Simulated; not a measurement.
Crystal: CaMn2As2.

```
As Mn Ca
1.0
     4.00034    0.00000    0.00000
    -2.00017    3.46439    0.00000
     0.00000    0.00000    6.99554
As Mn Ca
2 2 1
Cartesian
  0.0000 2.3096 1.8951
  2.0002 1.1548 5.1004
  2.0002 1.1548 2.6872
  0.0000 2.3096 4.3083
  0.0000 0.0000 0.0000
```

The cell is a database's computed one.

Base run:

- Program: an electronic-structure code
- Functional: PBEsol
- Potentials or basis: built-in PAW
- Cutoff: 420 eV
- Density cutoff: 1680 eV
- k mesh: 6 × 6 × 3
- Occupations: fermi-dirac, width 0.05 eV
- Spin: non-collinear spin, ferromagnetic start, spin-orbit coupling
- Starting moments: [[0.0, 0.0, 0.0], [0.0, 0.0, 0.0], [2.309, 2.309, 2.309], [2.309, 2.309, 2.309], [0.0, 0.0, 0.0]] μB

Its results: band gap on the k mesh none (metal or under the smearing width); pressure -4.5 GPa; net moment 5.18 μB per cell; largest force 0.288 eV/Å.

Problem. The run is repeated on the same cell with these changes: functional from PBEsol to r2SCAN; cutoff from 420 eV to 500 eV; density cutoff from 1680 eV to 2000 eV. What comes out?

Solution. Band gap on the k mesh none (metal or under the smearing width); pressure 10.5 GPa; net moment 8.48 μB per cell; largest force 1.545 eV/Å.

Caveats: only a ferromagnetic start was run, and an antiferromagnetic order may lie lower in energy; the PAW data sets come from PBE, with cores solved anew for the run's functional, which leaves a small shift of forces and pressure; the magnetic or orbital state may not be the lowest (some runs); forces of over 1 eV/Å show positions far from the minimum, so gaps and moduli don't describe the material at rest (some runs).

Not every run made on this cell is shown here.

Wall times with 5 atoms in the input: PBEsol band structure with spin-orbit coupling, 4.2 min on 2 threads of Intel Xeon Platinum 8259CL (Skylake/Cascade Lake); r2SCAN band structure with spin-orbit coupling, 5 min on 2 threads of AMD EPYC 9R14 (Zen 4). Launch command: `dft run input.yaml --threads 2 --pin off --max-ram 5632MiB --backend cpu --events-out ev --progress --plain --runs-dir out`. Each time covers all that its run computed. The hosts were shared with other jobs. The program was a development build.
